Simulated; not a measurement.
Geometry optimisation: input, command and trajectory.

```yaml
crystal:
  lattice:
    - [-2.2481000834, 2.2481000834, 5.2044144904]
    - [2.2481000834, -2.2481000834, 5.2044144904]
    - [2.2481000834, 2.2481000834, -5.2044144904]
  atoms:
    - { symbol: Sr, position: [0.0, 0.0, 0.0] }
    - { symbol: Ge, position: [0.6302036669, 0.6302036669, 0.0] }
    - { symbol: Ge, position: [0.3697963331, 0.3697963331, 0.0] }
    - { symbol: Pd, position: [0.25, 0.75, 0.5] }
    - { symbol: Pd, position: [0.75, 0.25, 0.5] }
basis:
  ecutwfc: 420
kpoints:
  mp_grid: { grid: [12, 12, 12] }
hamiltonian:
  xc: pbe
scf:
  occupations: { method: gaussian, width: 0.1 }
output:
  forces: true
  stress: true
  eigenvalues: true
relax:
  adjacent_minimum: "off"
  f_tol: 0.01
  max_steps: 30
  cell: { stress_tol: 0.1, fix: [volume] }
```

```bash
dft run input.yaml --threads 1 --pin off --max-ram 2560MiB --backend cpu --events-out ev --progress --plain --runs-dir out
```

Method: DFT PBE, scalar-relativistic, plane waves, PAW.

The volume is held at 1.03 times that of the relaxed cell.

Of 4 frames 3 are shown, positions in Å and forces in eV/Å; the SCF threshold varies from step to step. Steps run on the plane waves of an earlier cell, with a Pulay correction in the pressure. The basis is chosen afresh for the last frame, the zero of the energies, and at times for earlier ones too; energy and pressure step there, also at an unchanged geometry.

```xyz
5
Lattice="-2.2481 2.2481 5.2044 2.2481 -2.2481 5.2044 2.2481 2.2481 -5.2044" Properties=species:S:1:pos:R:3:forces:R:3 pbc="T T T" step=1 free_energy_over_end_meV_per_atom=0.73 pressure_GPa=-2.39
Sr    0.0000    0.0000    0.0000    0.0000    0.0000    0.0000
Ge    0.0000    0.0000    6.5597    0.0000    0.0000    0.1629
Ge    0.0000    0.0000    3.8491    0.0000    0.0000   -0.1629
Pd    2.2481    0.0000    2.6022    0.0000    0.0000    0.0000
Pd    0.0000    2.2481    2.6022    0.0000    0.0000    0.0000
5
Lattice="-2.2488 2.2488 5.2013 2.2488 -2.2488 5.2013 2.2488 2.2488 -5.2013" Properties=species:S:1:pos:R:3:forces:R:3 pbc="T T T" step=2 free_energy_over_end_meV_per_atom=0.06 pressure_GPa=-2.11
Sr    0.0000    0.0000    0.0000    0.0000    0.0000    0.0000
Ge    0.0000    0.0000    6.5721    0.0000    0.0000    0.0459
Ge    0.0000    0.0000    3.8305    0.0000    0.0000   -0.0459
Pd    2.2488    0.0000    2.6006    0.0000    0.0000    0.0000
Pd    0.0000    2.2488    2.6006    0.0000    0.0000    0.0000
5
Lattice="-2.2486 2.2486 5.2022 2.2486 -2.2486 5.2022 2.2486 2.2486 -5.2022" Properties=species:S:1:pos:R:3:forces:R:3 pbc="T T T" step=4 free_energy_over_end_meV_per_atom=0.00 pressure_GPa=-2.00
Sr    0.0000    0.0000    0.0000    0.0000    0.0000    0.0000
Ge    0.0000    0.0000    6.5795    0.0000    0.0000    0.0017
Ge    0.0000    0.0000    3.8249    0.0000    0.0000   -0.0017
Pd    2.2486    0.0000    2.6011    0.0000    0.0000    0.0000
Pd    0.0000    2.2486    2.6011    0.0000    0.0000    0.0000
```

The PBE fixed-volume relaxation behind this (5 atoms in its input) took 2.4 min on one thread (processor not recorded). The program was a development build.
